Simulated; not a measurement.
# Cu3Au (Auricupride) (Pm-3m): notebook

The runs below take Cu3Au (Auricupride) through single point, with PBE.

All numbers are computed with an electronic-structure code; they aren't measurements. Logs are shortened: lines on timing, memory, paths and dates and some standing lists are left out, and cuts for length are marked.

### 1 The crystal as given

It takes space group Pm-3m (No. 221, cubic). The conventional cell has a = 3.740 Å, b = 3.740 Å, c = 3.740 Å, α = 90.00°, β = 90.00°, γ = 90.00°. Around Au (site symmetry m-3m) lie 12 Cu at 2.64 Å. Cu (site symmetry 4/mmm) is surrounded by 4 Au at 2.64 Å and 8 Cu at 2.64 Å.

### 2 Single point, PBE

input.yaml

```yaml
crystal:
  lattice:
    - [3.74, 0.0, 0.0]
    - [0.0, 3.74, 0.0]
    - [0.0, 0.0, 3.74]
  atoms:
    - { symbol: Au, position: [0.0, 0.0, 0.0] }
    - { symbol: Cu, position: [0.5, 0.5, 0.0] }
    - { symbol: Cu, position: [0.5, 0.0, 0.5] }
    - { symbol: Cu, position: [0.0, 0.5, 0.5] }
hamiltonian:
  xc: pbe
  pseudopotentials: { kind: paw }
kpoints:
  mp_grid: { grid: [7, 7, 7] }
scf:
  occupations: { method: gaussian, width: 0.021 }
output:
  forces: true
  stress: true
  eigenvalues: true
  write_density: true
  write_potential: true
  elf: true
  volumetric_format: npy
```

Potentials or basis: built-in PAW.

On the command line:

```
dft run input.yaml --threads 2 --pin off --max-ram 5632MiB --backend cpu --events-out ev --progress --plain --runs-dir out
```

The log of the run:

```text
Warning: RAYON_NUM_THREADS=2 ignored (pool sized by the plan → 2); use --threads N
Engine: dft, x86_64-unknown-linux-gnu
Pseudopotentials: kind: paw
Pseudopotential: Au, paw, valence charge 19, recommended cutoff 420 eV (normal), Au.paw
Pseudopotential: Cu, paw, valence charge 19, recommended cutoff 420 eV (normal), Cu.paw
Functional definition: PBE
  parameter kappa = 0.804
  parameter beta = 0.06672455060314922
  exchange = pbe_x(kappa = kappa, mu = beta*pi^2/3)
  correlation = pbe_c(beta = beta)
Crystal: 4 atoms, lattice volume = 52.314 Å³
Basis set: ecut = 420 eV, 1021 PW (Γ), exchange–correlation on 50×50×50 points (8 copies of the dense FFT grid, shifted against one another)
Bands: 46, of which v1, the nominal top of the filled ones, is band 38 counted from 1 (37 counted from 0)
Symmetry: 48 space group operations
Space group: Pm-3m (ITA 221), of the structure as read, at distance tolerance 3.7e-5 Å
k-points: 20 of 343
Non-local potential: Au, projectors of the file, l = 0: 3, l = 1: 2, l = 2: 2, l = 3: 1
Non-local potential: Cu, projectors of the file, l = 0: 3, l = 1: 2, l = 2: 3, l = 3: 1
PAW form: soft (Blöchl's): semilocal exchange-correlation on the pseudo side does not see the compensation charge
PAW one-centre angular grid: Au, 590 points (default); XC on 64 Gauss nodes
PAW one-centre angular grid: Cu, 590 points (default); XC on 64 Gauss nodes
Initial density: superposition of atomic densities (neutral atoms: chi_scale 0, normalization atom), corrected by the library's trained network
Initial wavefunctions: pseudopotential atomic-orbital guess
Functional: x = pbe(κ = 0.804, μ = 0.2195149727645171), c = pbe(β = 0.06672455060314922)
SCF iter   1: F=—  HF=-33024.981112 eV  |F-HF|=—  |Δ(HF+E_count)|=         —  Δρ=1.54e-3  dr2=1.40e-3  ethr=1.77e-3  ⟨swp⟩=5.3  Hψ=3063  notcnv=0
preconditioner: auto → Kerker (q_TF=auto, 2.904 Å⁻¹)  [metal: Δε(μ)=0.015 eV  Ē_g=10.594 eV  σ=0.021 eV  W_gap=0.38  n_scr=18 (ndim 8)  ℏωp=34.1 eV  f_vac=0.000  D(μ)=5.92/eV (n_scr^D=80)]
SCF iter   2: F=—  HF=-33024.981609 eV  |F-HF|=—  |Δ(HF+E_count)|=   4.96e-4  Δρ=8.37e-4  dr2=4.25e-4  ethr=1.84e-6  ⟨swp⟩=2.1  Hψ=1684  notcnv=0  defer=28
SCF iter   3: F=—  HF=-33024.981688 eV  |F-HF|=—  |Δ(HF+E_count)|=   7.91e-5  Δρ=4.20e-4  dr2=1.01e-4  ethr=5.60e-7  ⟨swp⟩=2.0  Hψ=1263  notcnv=0  defer=28
SCF iter   4: F=—  HF=-33024.981678 eV  |F-HF|=—  |Δ(HF+E_count)|=   1.01e-5  Δρ=1.43e-4  dr2=1.29e-5  ethr=1.33e-7  ⟨swp⟩=2.0  Hψ=1149  notcnv=0  defer=28
SCF iter   5: F=—  HF=-33024.981640 eV  |F-HF|=—  |Δ(HF+E_count)|=   3.73e-5  Δρ=3.84e-5  dr2=1.32e-6  ethr=1.69e-8  ⟨swp⟩=2.0  Hψ=1410  notcnv=0  defer=28
SCF iter   6: F=—  HF=-33024.981640 eV  |F-HF|=—  |Δ(HF+E_count)|=   1.42e-7  Δρ=1.63e-5  dr2=2.23e-7  ethr=1.74e-9  ⟨swp⟩=2.2  Hψ=1314  notcnv=0  defer=28
SCF iter   7: F=-33024.981640 eV  HF=-33024.981640 eV  |F-HF|=6.02e-9  |Δ(HF+E_count)|=   4.40e-8  Δρ=4.75e-6  dr2=1.27e-8  ethr=1.32e-10  ⟨swp⟩=10.4  Hψ=5939  notcnv=0
SCF 1 converged in 7 iterations: F = -33024.981640 eV  dr2 = 1.27e-8
SCF converged after 7 iterations
Free energy (F): -33024.981640 eV
Harris-Foulkes:  -33024.981640 eV  (|F-HF|=6.02e-9)
Internal energy: -33024.980202 eV  (E = F + TS)
E sigma→0 (E₀):  -33024.980921 eV
Entropy (-TS):   -0.001439 eV (-0.360 meV/atom)
Fermi energy:    18.130414 eV
--- Per-component energies (eV) ---
  E_band       = -1253.339835
  E_kinetic    = 1504.973973
  E_local      = -14015.719673  (includes V_loc(G=0)·N_el)
  E_nonlocal   = 1249.898187
  E_hartree    = 6179.051567
  E_xc         = -496.889915
  E_vxc        = -622.293513  (∫ρ·V_xc dr)
  E_paw        = -14701.183955  (= ΣΔE_a)
  E_vpaw       = -1728.307550  (= ΣTr[D̂ρ^β])
  E_aug_tail   = 0.002033  (compensation charges beyond the density's cutoff)
  E_ewald      = -12745.112420
  E_smearing   = -0.001439  (= −TS)
  E_closure    = -0.000000  (closes the sum)
  Σ components = -33024.981640   (vs F -33024.981640, Δ=0.00e0)
--- Forces (eV/Å), atoms counted from 1 ---
  atom   1  Au    -0.00000000     0.00000000     0.00000000
  atom   2  Cu    -0.00000000    -0.00000000    -0.00000000
  atom   3  Cu     0.00000000    -0.00000000    -0.00000000
  atom   4  Cu     0.00000000     0.00000000    -0.00000000
  max |Σ_I F_I| component: 8.28e-29 eV/Å
--- Stress (GPa, compression-positive) ---
        5.017268      -0.000000       0.000000
        0.000000       5.017268      -0.000000
        0.000000       0.000000       5.017268
  P = ⅓ Tr σ = 5.0173 GPa (50.173 kbar)
--- Band table (eV; the first three rows and the last of 20) ---
  k-point 0: bands = ["-94.2265", "-94.2181", "-94.2181", "-87.8330", "-51.6273", "-51.6273", "-51.6273", "-51.5987", "-51.5987", "-51.5987", "-51.5782", "-51.5782", "-51.5782", "-39.2572", "-39.2572", "-39.2572", "8.4713", "11.7587", "11.7587", "12.5995", "12.5995", "12.5995", "13.6131", "15.0791", "15.0791", "15.0791", "15.9516", "15.9516", "16.5489", "16.5914", "16.5914", "16.6980", "16.6980", "16.6980", "16.8468", "16.8468", "16.8468", "19.4278", "19.4278", "19.4278", "24.2509", "25.7704", "25.7704", "29.2068", "29.2068", "29.2068"]
  k-point 1: bands = ["-94.2261", "-94.2185", "-94.2181", "-87.8330", "-51.6259", "-51.6259", "-51.6249", "-51.5990", "-51.5990", "-51.5987", "-51.5806", "-51.5792", "-51.5792", "-39.2581", "-39.2572", "-39.2572", "8.7177", "11.8503", "11.8742", "12.6496", "12.6592", "12.6592", "13.6720", "15.0135", "15.1268", "15.1268", "15.8665", "15.9811", "16.3119", "16.3119", "16.4700", "16.4859", "16.5445", "16.6436", "16.6436", "16.6981", "16.8464", "18.1923", "20.1431", "20.1431", "24.7004", "25.6834", "27.0215", "28.8369", "28.9248", "28.9248"]
  k-point 2: bands = ["-94.2251", "-94.2194", "-94.2181", "-87.8330", "-51.6224", "-51.6224", "-51.6183", "-51.6001", "-51.6001", "-51.5989", "-51.5874", "-51.5815", "-51.5815", "-39.2601", "-39.2573", "-39.2573", "9.4190", "12.0745", "12.0886", "12.7734", "12.8197", "12.8197", "13.8207", "14.8549", "15.2058", "15.2058", "15.5691", "15.6302", "15.6302", "16.0622", "16.1840", "16.2390", "16.3488", "16.3488", "16.3607", "16.4558", "16.6985", "16.8456", "21.6203", "21.6203", "25.0719", "25.4656", "27.3918", "27.3918", "27.9507", "28.2363"]
  k-point 19: bands = ["-94.2212", "-94.2208", "-94.2208", "-87.8329", "-51.6390", "-51.6221", "-51.6220", "-51.6220", "-51.5832", "-51.5832", "-51.5825", "-51.5805", "-51.5805", "-39.2603", "-39.2602", "-39.2602", "11.7196", "11.7949", "11.7949", "12.8584", "13.7017", "13.7017", "14.9190", "15.0527", "15.0527", "15.2747", "15.2747", "15.3497", "15.9332", "16.0031", "16.0031", "16.3097", "16.5270", "16.5270", "16.5724", "16.6186", "16.6186", "17.7621", "17.7621", "17.8087", "21.1971", "22.5478", "22.5478", "23.3304", "35.5369", "35.5369"]
```

Run time: 1.8 s. Hardware: 2 threads of Intel Xeon Platinum 8375C at 2.90GHz (Ice Lake), shared host; peak memory 0.42 GiB.

What came out:

```
Free energy            : -33024.9816 eV
Pressure               : 5.0 GPa
Band gap on the k mesh : none (metal or under the smearing width)
```

Levels at points of the mesh, in eV from the Fermi level:
```tsv
k point	band 36	band 37	band 38	band 39	band 40	band 41
(0.00, 0.00, 0.00)	-1.28	-1.28	1.30	1.30	1.30	6.12
```

Spin-orbit coupling is left out, which matters for the levels of Au.

### 3 Single point, PBE

Changes to input.yaml since step 2:

```diff
@@ -16,3 +16,3 @@
 scf:
-  occupations: { method: gaussian, width: 0.021 }
+  occupations: { method: gaussian, width: 0.022 }
 output:
```

Potentials or basis: built-in PAW.

On the command line:

```
dft run input.yaml --threads 2 --pin off --max-ram 5632MiB --backend cpu --events-out ev --progress --plain --runs-dir out
```

Run time: 1.9 s. Hardware: 2 threads of Intel Xeon Platinum 8375C at 2.90GHz (Ice Lake), shared host; peak memory 0.42 GiB.

Results (log left out):

```yaml
Free_energy: -33024.9817 eV
Pressure: 5.0 GPa
Band_gap_on_the_k_mesh: none (metal or under the smearing width)
```

Levels at points of the mesh, in eV from the Fermi level:
| k point | band 34 | band 35 | band 36 | band 37 | band 38 | band 39 | band 40 | band 41 | band 42 | band 43 |
| --- | --- | --- | --- | --- | --- | --- | --- | --- | --- | --- |
| (0.00, 0.00, 0.00) | -1.43 | -1.28 | -1.28 | -1.28 | 1.30 | 1.30 | 1.30 | 6.12 | 7.64 | 7.64 |

### 4 Single point, PBE

Changes to input.yaml since step 3:

```diff
@@ -16,3 +16,3 @@
 scf:
-  occupations: { method: gaussian, width: 0.022 }
+  occupations: { method: gaussian, width: 0.023 }
 output:
@@ -21,5 +21 @@
   eigenvalues: true
-  write_density: true
-  write_potential: true
-  elf: true
-  volumetric_format: npy
```

On the command line:

```
dft run input.yaml --threads 2 --pin off --max-ram 5632MiB --backend cpu --events-out ev --progress --plain --runs-dir out
```

Run time: 1.6 s. Hardware: 2 threads of Intel Xeon Platinum 8375C at 2.90GHz (Ice Lake), shared host; peak memory 0.41 GiB.

Results (log left out):

```yaml
Free_energy: -33024.9818 eV
Pressure: 5.0 GPa
Band_gap_on_the_k_mesh: none (metal or under the smearing width)
```

Levels at points of the mesh, in eV from the Fermi level:
```tsv
k point	band 36	band 37	band 38	band 39	band 40	band 41
(0.00, 0.00, 0.00)	-1.28	-1.28	1.30	1.30	1.30	6.12
```

### 5 Single point, PBE

Changes to input.yaml since step 4:

```diff
@@ -16,3 +16,3 @@
 scf:
-  occupations: { method: gaussian, width: 0.023 }
+  occupations: { method: gaussian, width: 0.024 }
 output:
```

Potentials or basis: built-in PAW.

On the command line:

```
dft run input.yaml --threads 2 --pin off --max-ram 5632MiB --backend cpu --events-out ev --progress --plain --runs-dir out
```

The log of the run:

```text
Warning: RAYON_NUM_THREADS=2 ignored (pool sized by the plan → 2); use --threads N
[... 2 set-up lines as earlier in the session ...]
[... 66 lines left out ...]
  k-point 1: bands = ["-94.2260", "-94.2183", "-94.2179", "-87.8339", "-51.6258", "-51.6258", "-51.6248", "-51.5989", "-51.5989", "-51.5986", "-51.5804", "-51.5790", "-51.5790", "-39.2589", "-39.2581", "-39.2581", "8.7177", "11.8499", "11.8738", "12.6493", "12.6588", "12.6588", "13.6722", "15.0136", "15.1269", "15.1269", "15.8665", "15.9812", "16.3120", "16.3120", "16.4701", "16.4859", "16.5445", "16.6436", "16.6436", "16.6984", "16.8462", "18.1923", "20.1431", "20.1431", "24.7004", "25.6834", "27.0215", "28.8369", "28.9248", "28.9248"]
  k-point 2: bands = ["-94.2250", "-94.2193", "-94.2180", "-87.8339", "-51.6223", "-51.6223", "-51.6181", "-51.6000", "-51.6000", "-51.5988", "-51.5872", "-51.5813", "-51.5813", "-39.2609", "-39.2581", "-39.2581", "9.4189", "12.0741", "12.0884", "12.7730", "12.8193", "12.8193", "13.8209", "14.8550", "15.2059", "15.2059", "15.5690", "15.6302", "15.6302", "16.0622", "16.1841", "16.2391", "16.3489", "16.3489", "16.3608", "16.4559", "16.6987", "16.8454", "21.6202", "21.6202", "25.0719", "25.4656", "27.3918", "27.3918", "27.9507", "28.2362"]
  k-point 19: bands = ["-94.2210", "-94.2206", "-94.2206", "-87.8338", "-51.6387", "-51.6220", "-51.6219", "-51.6219", "-51.5831", "-51.5831", "-51.5824", "-51.5802", "-51.5802", "-39.2612", "-39.2611", "-39.2611", "11.7193", "11.7946", "11.7946", "12.8583", "13.7012", "13.7012", "14.9191", "15.0528", "15.0528", "15.2748", "15.2748", "15.3499", "15.9332", "16.0032", "16.0032", "16.3097", "16.5271", "16.5271", "16.5726", "16.6186", "16.6186", "17.7621", "17.7621", "17.8088", "21.1969", "22.5478", "22.5478", "23.3303", "35.5369", "35.5369"]
```

Run time: 1.3 s. Hardware: 2 threads of Intel Xeon Platinum 8375C at 2.90GHz (Ice Lake), shared host; peak memory 0.38 GiB.

What came out:

- Free energy: -33024.9818 eV
- Pressure: 5.0 GPa
- Band gap on the k mesh: none (metal or under the smearing width)

The run has no spin-orbit coupling, so splittings on Au are missing.

(Part 1 of 2 ends here.)
